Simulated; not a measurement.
# MgSe under changes of volume

One of the cells (26.301 Å³/atom); the others are scaled copies at fixed shape and fractional positions:

```xyz
4
Lattice="4.2215 0.0000 0.0000 -2.1107 3.6559 0.0000 0.0000 0.0000 6.8167" Properties=species:S:1:pos:R:3 pbc="T T T"
Se    0.0000    2.4373    2.5678
Se    2.1107    1.2186    5.9761
Mg    0.0000    2.4373    6.8052
Mg    2.1107    1.2186    3.3969
```

The cell comes from a database or a generator and needn't be the stable form of this composition.

```yaml
Program: an electronic-structure code
Functional: LDA
Potentials_or_basis: all-electron LAPW, scalar-relativistic
Cutoff: 205 eV (chosen from the basis error)
Basis_error_allowed: 0.002 eV/atom
k_mesh: 7 × 7 × 4
Occupations: fermi-dirac, width 0.05 eV
Spin: no spin polarisation
```

| volume (Å³/atom) | energy over the lowest point (meV/atom) | pressure (GPa) | gap on the mesh (eV) | largest force (eV/Å) |
| --- | --- | --- | --- | --- |
| 24.723 | 2.27 | 1.3 | 2.67 | 0.015 |
| 25.249 | 0.00 | 0.1 | 2.57 | 0.012 |
| 25.775 | 1.25 | -0.9 | 2.48 | 0.010 |
| 26.301 | 5.66 | -1.8 | 2.39 | 0.008 |
| 26.827 | 12.91 | -2.6 | 2.31 | 0.006 |
| 27.353 | 22.73 | -3.3 | 2.23 | 0.004 |
| 27.879 | ? | ? | ? | ? |

Problem. What does the run at 27.879 Å³/atom give?

Solution. Energy over the lowest point 34.85 meV/atom; pressure -4.0 GPa; gap on the mesh 2.15 eV; largest force 0.003 eV/Å.

Worked out: A Birch-Murnaghan fit of order 3 (a polynomial in V^(-2/3)) to the other rows has its minimum at 25.32 Å³/atom with B0 = V·E''(V) = 51 GPa and B' = 4.1 at fixed shape and positions, which overstates the stiffness. It gives 34.85 meV/atom at 27.879 Å³/atom, against the run's 34.85, and -dE/dV = -4.0 GPa, against -4.0. A straight line through the other rows of the gap, of slope -4.34 eV per unit of ln V (its deformation potential), extrapolates to 2.14 eV, against the run's 2.15.

Energies are extrapolated to zero smearing.

Spin-orbit coupling on Se is left out.

Run times: 7 timed runs behind this (LDA single point; inputs of 4 atoms) took 13 to 14 s of wall time each (median 13 s), on 2 threads of Arm Neoverse V2. Launch command: `dft run input.yaml --threads 2 --pin off --max-ram 6144MiB --backend cpu --events-out ev --progress --plain --runs-dir out`. The hosts were shared with other jobs. The program was a development build.
